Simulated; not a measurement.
The system is SrAs2Ru2.

```xyz
5
Lattice="-2.0874 2.0874 5.7005 2.0874 -2.0874 5.7005 2.0874 2.0874 -5.7005" Properties=species:S:1:pos:R:3 pbc="T T T"
Ru    0.0000    2.0874    2.8502
Ru    2.0874    0.0000    2.8502
Sr    0.0000    0.0000    0.0000
As    0.0000    0.0000    4.0676
As    0.0000    0.0000    7.3334
```

The cell is a database's computed one.

| Quantity | Value |
| --- | --- |
| Program | unnamed code |
| Task | single point |
| Functional | PBE |
| Potentials or basis | built-in PAW |
| Cutoff | 420 eV (not typed: the program's choice for these potentials) |
| k mesh | 9 × 9 × 9 |
| Occupations | fermi-dirac, width 0.05 eV |
| Spin | no spin polarisation |

On this cell: pressure 2.2 GPa; largest force 0.366 eV/Å; band gap on the k mesh none (metal or under the smearing width).

The same run follows on a disturbed copy (atoms moved at random, drawn with an rms of 0.05 Å):

```
Ru Sr As
1.0
    -2.08740    2.08740    5.70048
     2.08740   -2.08740    5.70048
     2.08740    2.08740   -5.70048
Ru Sr As
2 1 2
Direct
  0.75987 0.26847 0.52719
  0.24296 0.74630 0.49444
  0.99596 0.01207 0.00282
  0.35456 0.36337 0.00011
  0.64555 0.64101 0.00151
```

Question: What changes?

Answer: The energy (extrapolated to zero smearing) moves by +16.6 meV/atom; pressure 2.1 GPa; largest force 1.479 eV/Å; band gap on the k mesh none (metal or under the smearing width).

Forces on the atoms (eV/Å):
```
Ru  -1.203 -0.855  0.095
Ru   0.627  0.616  0.406
Sr  -0.063  0.065 -0.120
As  -0.158  0.538  0.041
As   0.798 -0.365 -0.423
```

Stress tensor (GPa, compression positive):
```
 2.05  0.16 -1.75
 0.16  3.00  1.57
-1.75  1.57  1.31
```

Cost: of two timed runs behind this (PBE single point; inputs of 5 atoms), the shorter took 10 s of wall time and the longer 86 s, on 2 threads of Arm Neoverse V1. Launch command: `dft run input.yaml --threads 2 --pin off --max-ram 5120MiB --backend cpu --events-out ev --progress --plain --runs-dir out`. The hosts were shared, and the program was a development build.
